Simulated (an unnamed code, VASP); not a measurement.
**Two plane-wave programs on Fe2Si**

Contents of INCAR:

```
  ALGO = Normal
  EDIFF = 1E-7
  ENCUT = 520
  GGA = PE
  ISIF = 2
  ISMEAR = -1
  ISPIN = 2
  LASPH = True
  LCHARG = False
  LMAXMIX = 4
  LORBIT = 11
  LREAL = False
  LWAVE = False
  MAGMOM = 3 3 3 3 0 0
  NBANDS = 33
  NELM = 150
  PREC = Accurate
  SIGMA = 0.05
```

File KPOINTS:

```
k-points
0
Gamma
  8 8 6
```

Contents of POSCAR:

```
Fe2Si
1.0
    3.9512601120      0.0000000000      0.0000000000
   -1.9756300560      3.4218916339      0.0000000000
    0.0000000000      0.0000000000      4.8808377589
Fe Si
4 2
Direct
    0.0000000000      0.0000000000      0.0000000000
    0.0000000000      0.0000000000      0.5000000000
    0.6666666667      0.3333333333      0.3209279000
    0.3333333333      0.6666666667      0.6790721000
    0.3333333333      0.6666666667      0.1811830400
    0.6666666667      0.3333333333      0.8188169600
```

The input input.yaml:

```yaml
crystal:
  lattice:
    - [3.951260112, 0.0, 0.0]
    - [-1.975630056, 3.4218916339, 0.0]
    - [0.0, 0.0, 4.8808377589]
  atoms:
    - { symbol: Fe, position: [0.0, 0.0, 0.0], spin: 3.0 }
    - { symbol: Fe, position: [0.0, 0.0, 0.5], spin: 3.0 }
    - { symbol: Fe, position: [0.6666666667, 0.3333333333, 0.3209279], spin: 3.0 }
    - { symbol: Fe, position: [0.3333333333, 0.6666666667, 0.6790721], spin: 3.0 }
    - { symbol: Si, position: [0.3333333333, 0.6666666667, 0.18118304] }
    - { symbol: Si, position: [0.6666666667, 0.3333333333, 0.81881696] }
hamiltonian:
  xc: pbe
  pseudopotentials: { kind: paw }
magnetization:
  spin_polarized: true
kpoints:
  mp_grid: { grid: [8, 8, 6] }
scf:
  occupations: { method: fermi_dirac, width: 0.05 }
output:
  forces: true
  stress: true
  eigenvalues: true
```

Change from the starting cell: volume scaled by 1.04.

Alike in both runs: task single point; functional PBE; k mesh 8 × 8 × 6; occupations fermi-dirac, width 0.05 eV; collinear spin, ferromagnetic start.

|  | VASP | unnamed code |
| --- | --- | --- |
| version | VASP 6.6.1 | unnamed code |
| potentials or method | VASP PAW PBE potentials, release 64 (Fe, Si) | unnamed-code PAW |
| plane-wave cutoff (eV) | 520 | 420 |
| valence electrons in the cell | 40 | 72 |

|  | VASP | unnamed code | unnamed code less VASP |
| --- | --- | --- | --- |
| gap on the k mesh at the Fermi level (eV) | none | none | - |
| pressure (GPa) | -4.9 | -4.9 | -0.02 |
| largest component of the traceless stress (GPa) | 0.47 | 0.50 | +0.031 |
| rms of the force components (eV/Å) | 0.011 | 0.007 | -0.0044 |
| net moment per atom (μB) | 0.69 | 0.68 | -0.003 |
| size of the moment on the site where the two differ most (μB) | 0.12 | 0.13 | +0.015 |

Site moments also hang on the region over which each program counts them. Atom by atom the forces differ by 0.006 eV/Å (rms over components). A gap of «none» marks a metal or a gap that the smearing closes. The two sets of potentials don't hold the same shells in valence.

Run times:

|  | VASP | unnamed code |
| --- | --- | --- |
| wall time | not given | 23 s |
| run on | 1 core | 2 threads |
| processor | Intel Xeon Platinum 8488C (Sapphire Rapids) | Arm Neoverse V1 |
| launch command | `mpirun -np 1 vasp_std > vasp.out` | `dft run input.yaml --threads 2 --pin off --max-ram 5120MiB --backend cpu --events-out ev --progress --plain --runs-dir out` |

Each run was timed once on a shared host, so it is rough. A time includes anything else that the run computed. The unnamed code was a development build.
